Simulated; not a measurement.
## Energy against total moment in CrCuO2

CrCuO2 is taken as a measured crystal structure (space group P6_3/mmc), 8 atoms in the cell. Source: COD entry 8104065; the sample's temperature and pressure aren't taken into account, and it need not be the stable phase.

```
CELL_PARAMETERS angstrom
2.97400 0.00000 0.00000
-1.48700 2.57556 0.00000
0.00000 0.00000 11.40000
ATOMIC_POSITIONS crystal
Cu 0.33333 0.66667 0.25000
Cu 0.66667 0.33333 0.75000
O 0.33333 0.66667 0.08810
O 0.66667 0.33333 0.58810
O 0.33333 0.66667 0.41190
O 0.66667 0.33333 0.91190
Cr 0.00000 0.00000 0.00000
Cr 0.00000 0.00000 0.50000
```

Atoms are numbered from 1 in the order listed.

Level of theory: DFT, r2SCAN, PAW, plane waves, scalar-relativistic.

```json
{"Plane-wave cutoff": "500 eV", "k-point mesh": "6×6×2 (Γ-centred)", "Occupations": "Fermi–Dirac smearing, 0.05 eV"}
```

The total moment includes the space between the atomic spheres.

A semilocal functional without U tends to delocalise d and f electrons, and can give a metal where the real compound is an insulator.

For a metal this mesh leaves errors of several meV/atom.

Each run fixes N↑ − N↓ and starts with that moment spread in parallel over the Cu, Cr atoms; no search for lower states follows. F is the free energy per cell, and F(lowest) that of the lowest run, the runs with a free moment included. Each row is one local solution, which need not be the lowest state at that M. The run at M = 0 starts without moments and gives the spin-unpolarised solution; a state with cancelling moments wasn't tried, and may lie lower. The program warns that the SCF threshold is loose for stress, so pressures can be off by 0.1 GPa or more.

The run at M = 6.00 μB took 14 s on 2 threads of Intel(R) Xeon(R) 6975P-C (shared host), peak memory 0.82 GiB.

```
fixed M (μB/cell)  F − F(lowest) (meV/cell)    moments of Cu1 Cu2 O3 O4 O5 O6 Cr7 Cr8 (μB)  absolute moment (μB)  pressure (GPa)
             0.00                      4665        0.00 0.00 0.00 0.00 0.00 0.00 0.00 0.00                  0.00            -9.0
             2.00                      2292        0.00 0.00 0.02 0.02 0.02 0.02 0.82 0.82                  3.50            -2.5
             4.00                      2260  -0.29 -0.29 -0.03 -0.03 -0.03 -0.03 2.08 2.08                  5.94            -2.1
             6.00                         0        0.00 0.00 0.01 0.01 0.01 0.01 2.45 2.45                  6.10            -0.4
             8.00                      2652        0.52 0.52 0.08 0.08 0.08 0.08 2.56 2.56                  8.03             5.5
            10.00                      6600        0.78 0.78 0.21 0.21 0.21 0.21 2.60 2.60                 10.00            10.2
```

The lowest fixed-moment run is the one at M = 6.00 μB (0 meV). With the constraint released: “parallel moments, free total moment [Cu1 1.00, Cu2 1.00, Cr7 3.00, Cr8 3.00 μB]” ends at 6.00 μB, 0 meV; “parallel moments scaled by 0.1, free total moment [Cu1 0.10, Cu2 0.10, Cr7 0.30, Cr8 0.30 μB]” ends at 6.00 μB, 0 meV. No free run was started from the rows with opposed moments, so the zero need not be the lowest state of the cell. At M = 2.00, 4.00 μB the absolute moment far exceeds M, as opposite spins partly cancel within or between atoms, so the M = 0 row needn't join the others. The rows don't fall on one smooth curve: runs end on different branches of solutions, so neighbouring rows can't be interpolated.
